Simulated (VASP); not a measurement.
BaHg:

```xyz
2
Lattice="4.1788 0.0000 0.0000 0.0000 4.1788 0.0000 0.0000 0.0000 4.1788" Properties=species:S:1:pos:R:3 pbc="T T T"
Hg    2.0894    2.0894    2.0894
Ba    0.0000    0.0000    0.0000
```

The cell comes from a database or a generator and needn't be the stable form of this composition.

```yaml
Program: VASP 6.6.1
Task: single point
Functional: PBE
Potentials_or_basis: VASP PAW PBE potentials, release 64 (Hg, Ba_sv)
Cutoff: 900 eV
k_mesh: 16 × 16 × 16
Occupations: methfessel-paxton, width 0.1 eV
Spin: no spin polarisation
```

On this cell: pressure 0.7 GPa; largest force zero by symmetry; band gap on the k mesh none (metal or under the smearing width).

The same run follows on a disturbed copy (grid = ENCUT=900 k=16x16x16 ISMEAR=1 SIGMA=0.1 PREC=Accurate EDIFF=1e-08 LREAL=False ADDGRID=False LASPH=True; atoms moved at random, drawn with an rms of 0.1 Å):

```xyz
2
Lattice="4.1788 0.0000 0.0000 0.0000 4.1788 0.0000 0.0000 0.0000 4.1788" Properties=species:S:1:pos:R:3 pbc="T T T"
Hg    2.1463    2.1349    2.1656
Ba   -0.0514    0.0600   -0.0903
```

Task: What changes?

Result: The energy (extrapolated to zero smearing) moves by +15.0 meV/atom; pressure 1.0 GPa; largest force 0.307 eV/Å; band gap on the k mesh none (metal or under the smearing width).

Forces in eV/Å, atoms in the order of the input:
```
Hg  -0.170  0.023 -0.254
Ba   0.170 -0.023  0.254
```

Stress tensor (GPa, compression positive):
```
 1.00 -0.02  0.25
-0.02  1.05 -0.03
 0.25 -0.03  0.93
```

Time and hardware: of two timed runs behind this (PBE single point; inputs of 2 atoms), the shorter needed 2.9 min of wall time and the longer 34 min, on one MPI rank of Intel Xeon 6975P-C (Granite Rapids). Launch command: `mpirun -np 1 vasp_std > vasp.out`. The hosts were shared, so the times are rough.
